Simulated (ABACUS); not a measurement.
Pa:

```xyz
1
Lattice="-1.9625 1.9625 1.6190 1.9625 -1.9625 1.6190 1.9625 1.9625 -1.6190" Properties=species:S:1:pos:R:3 pbc="T T T"
Pa    0.0000    0.0000    0.0000
```

Base run:

| Item | Value |
| --- | --- |
| Program | ABACUS 3.10.1 |
| Functional | PBE |
| Potentials or basis | PseudoDojo NC SR 0.4.1 PBE standard, unnamed-code NC actinides |
| Cutoff | 1361 eV |
| Density cutoff | 5442 eV |
| Basis | TZDP LCAO (the cutoffs set its grid) |
| k mesh | 11 × 11 × 11 |
| Occupations | fermi-dirac, width 0.05 eV |
| Spin | no spin polarisation |

Its results: band gap on the k mesh none (metal or under the smearing width); pressure -0.8 GPa.

Question: The run is repeated on the same cell with these changes: basis from TZDP LCAO (the cutoffs set its grid) to DZP LCAO (the cutoffs set its grid); orbital files from Pa Pa_confined-atom_8au_4s3p4d3f.orb to Pa Pa_confined-atom_8au_3s2p3d2f.orb. What comes out?

Answer: Band gap on the k mesh none (metal or under the smearing width); pressure 0.4 GPa.

Caveats: the atomic orbitals were generated for these runs and aren't a published set; spin-orbit coupling is left out, which moves the levels of the heavy elements; the basis of atomic orbitals isn't converged, which shifts pressures, moduli and gaps.

Timing: of two timed runs behind this (PBE single point), the shorter took 18 s of wall time and the longer 26 s, on 4 MPI ranks of Intel Xeon Platinum 8175M (Skylake/Cascade Lake). Launch command: `OMP_NUM_THREADS=1 mpirun -np 4 abacus > log`. The hosts were shared, so the times are rough.
